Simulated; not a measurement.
## WO3 with arsenic replacing W: what each run costs

WO3 with arsenic replacing W, cell charge -1. Cell: 32 atoms, space group P1, a = 7.366 Å, b = 7.747 Å, c = 7.576 Å, α = 90.00°, β = 90.00°, γ = 90.00°.

All runs are DFT with the program on 1 thread of Arm Neoverse V1 (aarch64; 8 cores open to the job, memory cap 3.0 GiB, no GPU), a shared host.

Task: Rank the runs by wall time, shortest first.
A. relaxation of the ions, PBE, 420 eV, 3×3×3 k-points, smearing 0.01 eV
B. single point, PBE, 420 eV, 3×3×3 k-points, smearing 0.01 eV
C. single point at relaxed positions, r2SCAN, 500 eV, 3×3×3 k-points, smearing 0.01 eV

Result: B (4.5 min, 1.1 GiB), C (7.8 min, 1.9 GiB), A (22 min, 1.3 GiB).
